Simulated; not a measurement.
**MnRh: a single-point run**

Aim: a sound single-point run of MnRh. The structure is shown as the input types it.

Method: DFT, PBEsol, PAW with the program's default frozen-core files, scalar-relativistic.

### Step 1. The system as given

Symmetry: Pm-3m, No. 221, cubic system. The conventional cell has a = 3.067 Å, b = 3.067 Å, c = 3.067 Å, α = 90.00°, β = 90.00°, γ = 90.00°. Mn (site symmetry m-3m) is surrounded by 8 Rh at 2.66 Å. Rh (site symmetry m-3m) is surrounded by 8 Mn at 2.66 Å.

Structure file:

```
Mn Rh
1.0
     3.06733    0.00000    0.00000
     0.00000    3.06733    0.00000
     0.00000    0.00000    3.06733
Mn Rh
1 1
Direct
  0.00000 0.00000 0.00000
  0.50000 0.50000 0.50000
```

### Step 2. Input and run

input.yaml reads:

```yaml
crystal:
  lattice:
    - [3.0673296089, 0.0, 0.0]
    - [0.0, 3.0673296089, 0.0]
    - [0.0, 0.0, 3.0673296089]
  atoms:
    - { symbol: Mn, position: [0.0, 0.0, 0.0], spin: 4.0 }
    - { symbol: Rh, position: [0.5, 0.5, 0.5], spin: 1.0 }
magnetization:
  spin_polarized: true
kpoints:
  mp_grid: { grid: [11, 11, 11] }
scf:
  occupations: { method: fermi_dirac, width: 1.0 }
  max_iter: 75
hamiltonian:
  xc: pbesol
  pseudopotentials: { kind: paw }
output:
  forces: true
  stress: true
  eigenvalues: true
  efg: { contact_densities: true }
```

Run with:

```sh
$ dft run input.yaml --threads 1 --pin off --max-ram 3072MiB --backend cpu --events-out ev --progress --plain --runs-dir out
```

Q: Will this input give a usable result? If not, why, and what should change?

This run ends as converged, with warnings (gradients without spin orbit, seeded moment not kept). Its log warns: «the starting moments were not kept: the SCF closed with an absolute magnetisation of 1.0e-6 μB, where they sum to 5 μB in size (2 sites) ...»

The suspect setting: scf.occupations.width is 1.0. A smearing of this width stands for electrons at many thousands of kelvin; it empties bonding states and fills antibonding ones. A Fermi-Dirac width of 1 eV is an electron temperature of 11600 K.

The test: set scf.occupations.width to 0.05.

Run times: of two timed runs behind this (inputs of 2 atoms), the shorter took 14 s of wall time and the longer 18 s, on one thread of Arm Neoverse N1. The hosts were shared, and the program was a development build.
